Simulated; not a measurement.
# MgTl (Pm-3m): further runs, part 2 of 2

The steps go on from the part before.

## (4) Relaxation of cell and atoms, PBE+D3(BJ)-ATM

File input.yaml:

```yaml
crystal:
  lattice:
    - [3.628, 0.0, 0.0]
    - [0.0, 3.628, 0.0]
    - [0.0, 0.0, 3.628]
  atoms:
    - { symbol: Tl, position: [0.5, 0.5, 0.5] }
    - { symbol: Mg, position: [0.0, 0.0, 0.0] }
hamiltonian:
  xc: pbe
  pseudopotentials: { kind: paw }
  dispersion: d3bjatm
kpoints:
  mp_grid: { grid: [7, 7, 7] }
scf:
  occupations: { method: fermi_dirac, width: 0.05 }
output:
  forces: true
  stress: true
  eigenvalues: true
relax:
  f_tol: 0.01
  max_steps: 40
  cell: { stress_tol: 0.05 }
```

Potentials or basis: built-in PAW.

Started as:

```console
$ dft run input.yaml --threads 2 --pin off --max-ram 5632MiB --backend cpu --events-out ev --progress --plain --runs-dir out
```

Output:

```text
Warning: RAYON_NUM_THREADS=2 ignored (pool sized by the plan → 2); use --threads N
Engine: dft, aarch64-unknown-linux-gnu
Pseudopotentials: kind: paw
Pseudopotential: Tl, paw, valence charge 13, recommended cutoff 420 eV (normal), Tl.paw
Pseudopotential: Mg, paw, valence charge 10, recommended cutoff 420 eV (normal), Mg.paw
Functional definition: PBE
  parameter kappa = 0.804
  parameter beta = 0.06672455060314922
  exchange = pbe_x(kappa = kappa, mu = beta*pi^2/3)
  correlation = pbe_c(beta = beta)
Crystal: 2 atoms, lattice volume = 47.753 Å³
Basis set: ecut = 420 eV, 925 PW (Γ), exchange–correlation on 50×50×50 points (8 copies of the dense FFT grid, shifted against one another)
Bands: 16, of which v1, the nominal top of the filled ones, is band 12 counted from 1 (11 counted from 0)
Symmetry: 48 space group operations
Space group: Pm-3m (ITA 221), of the structure as read, at distance tolerance 3.6e-5 Å
k-points: 20 of 343
Non-local potential: Tl, projectors of the file, l = 0: 2, l = 1: 2, l = 2: 2, l = 3: 1
Non-local potential: Mg, projectors of the file, l = 0: 3, l = 1: 2, l = 2: 1
PAW form: soft (Blöchl's): semilocal exchange-correlation on the pseudo side does not see the compensation charge
PAW one-centre angular grid: Tl, 590 points (default); XC on 64 Gauss nodes
PAW one-centre angular grid: Mg, 110 points (default); XC on 64 Gauss nodes
Initial density: superposition of atomic densities (neutral atoms: chi_scale 0, normalization atom), corrected by the library's trained network
Initial wavefunctions: pseudopotential atomic-orbital guess
Functional: x = pbe(κ = 0.804, μ = 0.2195149727645171), c = pbe(β = 0.06672455060314922)
SCF iter   1: F=—  HF=-13368.642779 eV  |F-HF|=—  |Δ(HF+E_count)|=         —  Δρ=2.56e-3  dr2=8.25e-3  ethr=1.77e-3  ⟨swp⟩=6.2  Hψ=1628  notcnv=0
preconditioner: auto → none  [insulator: Δε(μ)=0.376 eV  Ē_g=13.680 eV  σ=0.050 eV  W_gap=0.95  n_scr=6 (ndim 8)  ℏωp=20.8 eV  f_vac=0.000  D(μ)=0.25/eV (n_scr^D=0)  ε∞_Penn≈3.3]
SCF iter   2: F=—  HF=-13368.639115 eV  |F-HF|=—  |Δ(HF+E_count)|=   3.66e-3  Δρ=9.59e-4  dr2=5.67e-4  ethr=3.59e-5  ⟨swp⟩=2.1  Hψ=589  notcnv=0  defer=5
SCF iter   3: F=—  HF=-13368.638984 eV  |F-HF|=—  |Δ(HF+E_count)|=   1.31e-4  Δρ=3.52e-4  dr2=6.48e-5  ethr=2.47e-6  ⟨swp⟩=2.0  Hψ=417  notcnv=0  defer=5
SCF iter   4: F=—  HF=-13368.639002 eV  |F-HF|=—  |Δ(HF+E_count)|=   1.79e-5  Δρ=1.01e-4  dr2=2.86e-6  ethr=2.82e-7  ⟨swp⟩=2.0  Hψ=376  notcnv=0  defer=5
iter 5 did not close the SCF: its close was put off for the readings that it lacked (scf_convergence_deferred on its scf_iter line)
SCF iter   5: F=-13368.639003 eV  HF=-13368.639003 eV  |F-HF|=1.70e-8  |Δ(HF+E_count)|=   1.10e-6  Δρ=1.10e-5  dr2=5.44e-8  ethr=1.24e-8  ⟨swp⟩=2.6  Hψ=555  notcnv=0  defer=5
SCF iter   6: F=-13368.639003 eV  HF=-13368.639003 eV  |F-HF|=2.56e-9  |Δ(HF+E_count)|=   1.57e-9  Δρ=2.53e-6  dr2=1.65e-9  ethr=2.37e-10  ⟨swp⟩=3.1  Hψ=1236  notcnv=0
SCF 1 converged in 6 iterations: F = -13368.639003 eV  dr2 = 1.65e-9
relax step   1: F+E_penalty+E_count = -13368.63900341 eV  Δ(F+E_penalty+E_count) = +0.000e0 eV  max|allowed force component| = 1.597e-29 eV/Å  Δτ_max = 0.0000 Å  P = -0.697 GPa  Ω = 47.753 Å³  (6 SCF iters, dr2 threshold 1.00e-7 eV, accepted)
Crystal: 2 atoms, lattice volume = 47.003 Å³
Initial density: handed on by an earlier stage of this run
Initial wavefunctions: those handed on with the density
iter 1 solved again at ethr=8.96e-7 eV; its pass at ethr=3.10e-3 eV (dr2=2.06e-4 eV) is discarded
SCF iter   1: F=—  HF=-13368.640995 eV  |F-HF|=—  |Δ(HF+E_count)|=         —  Δρ=5.32e-4  dr2=2.16e-4  ethr=8.96e-7  ⟨swp⟩=2.0  Hψ=2156  notcnv=0
preconditioner: auto → none  [insulator: Δε(μ)=0.378 eV  Ē_g=13.682 eV  σ=0.050 eV  W_gap=0.95  n_scr=6 (ndim 8)  ℏωp=21.0 eV  f_vac=0.000  D(μ)=0.23/eV (n_scr^D=0)  ε∞_Penn≈3.4]
SCF iter   2: F=—  HF=-13368.640911 eV  |F-HF|=—  |Δ(HF+E_count)|=   8.34e-5  Δρ=2.12e-4  dr2=9.98e-6  ethr=8.96e-7  ⟨swp⟩=2.0  Hψ=463  notcnv=0
SCF iter   3: F=—  HF=-13368.640918 eV  |F-HF|=—  |Δ(HF+E_count)|=   6.77e-6  Δρ=9.57e-5  dr2=2.18e-6  ethr=4.34e-8  ⟨swp⟩=2.0  Hψ=419  notcnv=0
SCF iter   4: F=-13368.640918 eV  HF=-13368.640918 eV  |F-HF|=6.55e-9  |Δ(HF+E_count)|=   8.63e-8  Δρ=1.28e-5  dr2=3.48e-8  ethr=8.70e-10  ⟨swp⟩=3.5  Hψ=1136  notcnv=0
SCF 2 converged in 4 iterations: F = -13368.640918 eV  dr2 = 3.48e-8
relax step   2: F+E_penalty+E_count = -13368.64091809 eV  Δ(F+E_penalty+E_count) = -1.915e-3 eV  max|allowed force component| = 2.058e-29 eV/Å  Δτ_max = 0.0000 Å  P = -0.047 GPa  Ω = 47.003 Å³  energy of the carried Pulay correction = +1.490e-4 eV  (4 SCF iters, dr2 threshold 2.00e-7 eV, accepted)
Initial wavefunctions: pseudopotential atomic-orbital guess (no wavefunctions were taken with the density)
iter 1 solved again at ethr=2.54e-7 eV; its pass at ethr=3.10e-3 eV (dr2=5.83e-5 eV) is discarded
SCF iter   1: F=—  HF=-13368.640791 eV  |F-HF|=—  |Δ(HF+E_count)|=         —  Δρ=2.56e-5  dr2=9.37e-8  ethr=2.54e-7  ⟨swp⟩=3.0  Hψ=2488  notcnv=0
preconditioner: auto → none  [insulator: Δε(μ)=0.379 eV  Ē_g=13.698 eV  σ=0.050 eV  W_gap=0.95  n_scr=6 (ndim 8)  ℏωp=21.0 eV  f_vac=0.000  D(μ)=0.23/eV (n_scr^D=0)  ε∞_Penn≈3.3]
SCF iter   2: F=—  HF=-13368.640795 eV  |F-HF|=—  |Δ(HF+E_count)|=   4.88e-6  Δρ=1.13e-5  dr2=1.93e-8  ethr=4.07e-10  ⟨swp⟩=2.0  Hψ=547  notcnv=0
SCF iter   3: F=—  HF=-13368.640795 eV  |F-HF|=—  |Δ(HF+E_count)|=   5.81e-9  Δρ=3.08e-6  dr2=2.90e-9  ethr=8.41e-11  ⟨swp⟩=2.5  Hψ=507  notcnv=0
SCF iter   4: F=—  HF=-13368.640795 eV  |F-HF|=—  |Δ(HF+E_count)|=  2.58e-10  Δρ=3.92e-7  dr2=6.30e-11  ethr=1.26e-11  ⟨swp⟩=2.0  Hψ=463  notcnv=0
SCF iter   5: F=-13368.640795 eV  HF=-13368.640795 eV  |F-HF|=0.00e0  |Δ(HF+E_count)|=  5.46e-12  Δρ=9.63e-8  dr2=3.21e-12  ethr=1.00e-12  ⟨swp⟩=5.8  Hψ=1265  notcnv=0
SCF 3 converged in 5 iterations: F = -13368.640795 eV  dr2 = 3.21e-12
relax step   3: F+E_penalty+E_count = -13368.64079540 eV  Δ(F+E_penalty+E_count) = +1.227e-4 eV  max|allowed force component| = 4.644e-29 eV/Å  Δτ_max = 0.0000 Å  P = -0.046 GPa  Ω = 47.003 Å³  stress off target by 4.62e-2 GPa  SCF on the basis re-selected at this cell (its energy is not comparable with the rows above)  (5 SCF iters)
basis re-selected at this cell: Δ(F+E_penalty+E_count) = +1.227e-4 eV, ΔP = +0.000 GPa vs the last step (what re-selecting the basis moved, of the pressure what is left beyond the Pulay correction that the steps carried, after the strain that the cell walked since its last selection, with what the two solves' SCF thresholds leave and, on support functions, any second-order correction that the steps lacked; it is no measure of the basis error at this ecutwfc). This SCF's stress stands 4.62e-2 GPa from its target on what of the cell is left free (relax.cell.stress_tol is 5.00e-2 GPa) and its largest allowed force component is 4.64e-29 eV/Å (relax.f_tol is 1.00e-2 eV/Å): within both
SCF converged after 5 iterations
Free energy (F): -13368.640795 eV
Harris-Foulkes:  -13368.640795 eV  (|F-HF|=0.00e0)
Internal energy: -13368.637960 eV  (E = F + TS)
E sigma→0 (E₀):  -13368.639377 eV
Entropy (-TS):   -0.002836 eV (-1.418 meV/atom)
Fermi energy:    9.514009 eV
--- Per-component energies (eV) ---
  E_band       = -329.713758
  E_kinetic    = 410.338625
  E_local      = -2399.308543  (includes V_loc(G=0)·N_el)
  E_nonlocal   = 412.090978
  E_hartree    = 864.939300
  E_xc         = -259.848361
  E_vxc        = -179.968736  (∫ρ·V_xc dr)
  E_paw        = -10457.588272  (= ΣΔE_a)
  E_vpaw       = -302.744670  (= ΣTr[D̂ρ^β])
  E_aug_tail   = 0.000029  (compensation charges beyond the density's cutoff)
  E_ewald      = -1938.626348
  E_disp       = -0.635368  (pairwise vdW)
  E_smearing   = -0.002836  (= −TS)
  E_closure    = 0.000000  (closes the sum)
  Σ components = -13368.640795   (vs F -13368.640795, Δ=0.00e0)
--- Forces (eV/Å), atoms counted from 1 ---
  atom   1  Tl     0.00000000     0.00000000    -0.00000000
  atom   2  Mg     0.00000000    -0.00000000    -0.00000000
  max |Σ_I F_I| component: 9.22e-29 eV/Å
--- Stress (GPa, compression-positive) ---
       -0.046214       0.000000      -0.000000
        0.000000      -0.046214      -0.000000
       -0.000000      -0.000000      -0.046214
  P = ⅓ Tr σ = -0.0462 GPa (-0.462 kbar)
--- Band table (eV; the first three rows and the last of 20) ---
  k-point 0: bands = ["-67.1326", "-33.8851", "-33.8851", "-33.8851", "-2.2389", "-2.2389", "-1.8680", "-1.8680", "-1.8680", "-0.1178", "12.0543", "12.0543", "12.0543", "13.1926", "14.8790", "14.8790"]
  k-point 1: bands = ["-67.1325", "-33.8858", "-33.8851", "-33.8851", "-2.2320", "-2.1819", "-1.8942", "-1.8942", "-1.8651", "0.1267", "9.7205", "12.3288", "12.3288", "13.9374", "14.9809", "17.0131"]
  k-point 2: bands = ["-67.1325", "-33.8875", "-33.8850", "-33.8850", "-2.2165", "-2.0642", "-1.9523", "-1.9523", "-1.8588", "0.8613", "7.0584", "13.0972", "13.0972", "14.5678", "15.2575", "18.8747"]
  k-point 19: bands = ["-67.1322", "-33.8881", "-33.8881", "-33.8881", "-2.1792", "-2.1725", "-2.1725", "-1.6874", "-1.6874", "5.4270", "9.0332", "9.2105", "9.2105", "11.4879", "12.1093", "12.1093"]
--- Relaxed structure (2 steps of the walk, 2 accepted, 1 SCFs on fresh bases) ---
  F+E_penalty+E_count = -13368.64079540 eV   max|allowed force component| = 4.644e-29 eV/Å   (the final SCF, on the basis selected at the relaxed cell)
  cell:  # Å, volume = 47.0033 Å³
    - [3.6089108401675043, -6.018531076210112e-35, -9.629649721936178e-35]
    - [-6.018531076210112e-35, 3.6089108401675043, 0.0]
    - [-9.629649721936178e-35, 0.0, 3.6089108401675043]
  atoms:
    - { symbol: Tl, position: [0.49999999999999994, 0.49999999999999994, 0.49999999999999994] }
    - { symbol: Mg, position: [-1.0617033872035477e-34, 3.981387702013304e-35, 1.769505645339246e-35] }
```

Run time: 1.9 s. Hardware: 2 threads of Arm Neoverse V2, shared host; peak memory 0.29 GiB.

What came out:

| Item | Value |
| --- | --- |
| Free energy | -13368.6408 eV |
| Relaxed volume | 23.50 Å³/atom |
| Relaxed cell | a = 3.609 Å, b = 3.609 Å, c = 3.609 Å, α = 90.00°, β = 90.00°, γ = 90.00° |
| Space group after relaxing (to 0.05 Å) | Pm-3m (No. 221) |
| Energy gained by relaxing | 0.9 meV/atom |
| Ionic steps | 3 |
| Pressure after relaxing | 0.0 GPa |
| Band gap on the k mesh | none (metal or under the smearing width) |

Step by step:
```
step  energy change (eV)  largest force (eV/Å)  volume (Å³)
   1              0.0000                0.0000        47.75
   2             -0.0019                0.0000        47.00
   3             -0.0018                0.0000        47.00
```

Final structure:
```
CELL_PARAMETERS angstrom
3.60891 0.00000 0.00000
0.00000 3.60891 0.00000
0.00000 0.00000 3.60891
ATOMIC_POSITIONS crystal
Tl 0.50000 0.50000 0.50000
Mg 0.00000 0.00000 0.00000
```

Caveat: the plane-wave basis is chosen anew once the cell has moved, so the energies of steps on either side of that aren't comparable; pairwise dispersion overbinds metals, which lowers pressure and volume.

## (5) Relaxation of cell and atoms, PBE+D4

input.yaml, as its differences from that of step 4:

```diff
@@ -11,3 +11,3 @@
   pseudopotentials: { kind: paw }
-  dispersion: d3bjatm
+  dispersion: d4
 kpoints:
```

Started as:

```console
$ dft run input.yaml --threads 2 --pin off --max-ram 5632MiB --backend cpu --events-out ev --progress --plain --runs-dir out
```

Run time: 2.5 s. Hardware: 2 threads of Arm Neoverse V2, shared host; peak memory 0.29 GiB.

The run converged. Its results:

| Quantity | Value |
| --- | --- |
| Free energy | -13368.5554 eV |
| Relaxed volume | 23.64 Å³/atom |
| Relaxed cell | a = 3.616 Å, b = 3.616 Å, c = 3.616 Å, α = 90.00°, β = 90.00°, γ = 90.00° |
| Space group after relaxing (to 0.05 Å) | Pm-3m (No. 221) |
| Energy gained by relaxing | 0.4 meV/atom |
| Ionic steps | 3 |
| Pressure after relaxing | 0.0 GPa |
| Band gap on the k mesh | none (metal or under the smearing width) |

The path:
```csv
step,energy change (eV),largest force (eV/Å),volume (Å³)
1,0.0000,0.0000,47.75
2,-0.0008,0.0000,47.28
3,-0.0007,0.0000,47.28
```

Final structure:
```
Tl Mg
1.0
     3.61587    0.00000    0.00000
     0.00000    3.61587    0.00000
     0.00000    0.00000    3.61587
Tl Mg
1 1
Cartesian
  1.8079 1.8079 1.8079
  0.0000 0.0000 0.0000
```

Levels at points of the mesh, in eV from the Fermi level:
```csv
k point,band 7,band 8,band 9,band 10,band 11,band 12,band 13,band 14,band 15,band 16
"(0.00, 0.00, 0.00)",-11.37,-11.37,-11.37,-9.59,2.53,2.53,2.53,3.63,5.35,5.35
```

Caveat: the plane-wave basis is chosen anew once the cell has moved, so the energies of steps on either side of that aren't comparable; pairwise dispersion overbinds metals, which lowers pressure and volume. The run has no spin-orbit coupling, so splittings on Tl are missing.

## (6) The runs side by side

```tsv
level	gap on the mesh (eV)	pressure (GPa)	relaxed volume (Å³/atom)
PBE	none	0.0	24.66
PBE+D3(BJ)	none	0.0	23.31
PBE+D3(BJ)-ATM	none	0.0	23.50
PBE+D4	none	0.0	23.64
```

Alike in all rows: task relaxation of cell and atoms; potentials or basis built-in PAW; no spin polarisation; cell relaxed; k mesh 7 × 7 × 7; cutoff (eV) 420; smearing fermi-dirac 0.05 eV.

Caveats: the plane-wave basis is chosen anew once the cell has moved, so the energies of steps on either side of that aren't comparable; pairwise dispersion overbinds metals, which lowers pressure and volume (some runs).

Absolute energies hang on the potentials; compare differences alone.
